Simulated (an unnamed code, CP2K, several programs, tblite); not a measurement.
Energy against volume for an 8-atom cell of ScCuO2 from a published structure, at fixed shape and fractional coordinates, computed by several methods (PBE and r2SCAN, where shown, with plane waves in the unnamed code); the cell shown is that of r2SCAN. With free coordinates or axes held, a curve is too stiff, and on another method's shape its minimum isn't the method's own volume. The symmetry is P6_3/mmc (No. 194, hexagonal); conventional cell a = 3.216 Å, c = 11.351 Å, 12.71 Å³ an atom. Around Sc lie 6 O at 2.12 Å; around Cu lie 2 O at 1.82 Å; around O lie 1 Cu at 1.82 Å and 3 Sc at 2.12 Å. Spin-unpolarised calculation; the starting structure is a published one, and the numbers are computed. Energies count from each curve's lowest point; fits are third-order Birch-Murnaghan.

```yaml
crystal:
  lattice:
    - [3.21634, 0.00000, 0.00000]
    - [-1.60817, 2.78543, 0.00000]
    - [0.00000, 0.00000, 11.35059]
  atoms:
    - { symbol: Sc, position: [0.00000, 0.00000, 0.50000] }
    - { symbol: Sc, position: [0.00000, 0.00000, 0.00000] }
    - { symbol: Cu, position: [0.33333, 0.66667, 0.25000] }
    - { symbol: Cu, position: [0.66667, 0.33333, 0.75000] }
    - { symbol: O, position: [0.33333, 0.66667, 0.08954] }
    - { symbol: O, position: [0.66667, 0.33333, 0.58954] }
    - { symbol: O, position: [0.33333, 0.66667, 0.41046] }
    - { symbol: O, position: [0.66667, 0.33333, 0.91046] }
```

PBE/SZV (CP2K), on the shape of the cell shown:
```csv
V (Å³/atom),E (meV/atom)
11.186,165.61
11.948,48.49
12.711,0.00
13.474,1.37
14.236,38.80
```
V₀ = 13.06 Å³ an atom and B₀ = 153 GPa.

PBE, on the shape of its own relaxed cell:
```
V (Å³/atom)  E (meV/atom)
     12.239         23.24
     12.629          5.48
     13.020          0.00
     13.411          4.88
     13.801         18.71
```
V₀ = 13.02 Å³ an atom and B₀ = 142 GPa.

light PBE (260 eV, its own mesh), on the shape of the cell shown:
```csv
V (Å³/atom),E (meV/atom)
11.694,70.09
12.203,27.11
12.711,10.28
13.220,0.00
13.728,33.81
14.236,57.61
```
The points scatter about a smooth fit, as a low cutoff and a light mesh can make them, so no fit is quoted.

Question: r2SCAN, on the shape of its own relaxed cell, gives
```
V (Å³/atom)  E (meV/atom)
     11.948         25.01
     12.330          5.92
     12.711          0.00
     13.092          5.32
     13.474         20.23
```
What equilibrium volume and bulk modulus follow?

Answer: V₀ = 12.71 Å³ an atom and B₀ = 157 GPa.

GFN1-xTB (tblite), on the shape of the cell shown, as a cluster of 72 atoms at the zone centre:
```
V (Å³/atom)  E (meV/atom)
     11.186         66.30
     11.948         22.08
     12.711          2.09
     13.474          0.00
     14.236          8.81
```
This method gives a far smaller gap than DFT, or none.
V₀ = 13.23 Å³ an atom and B₀ = 47 GPa.

Wall times, where recorded: PBE single point in the unnamed code (11 runs, 8 atoms), 1.2 to 3.1 s each on 2 threads; r2SCAN single point in the unnamed code (5 runs, 8 atoms), 7.3 to 8.4 s each on 2 threads. They ran on Arm Neoverse V2. The times give a sense of scale. The hosts were shared, so the times are rough. The unnamed code was a development build.
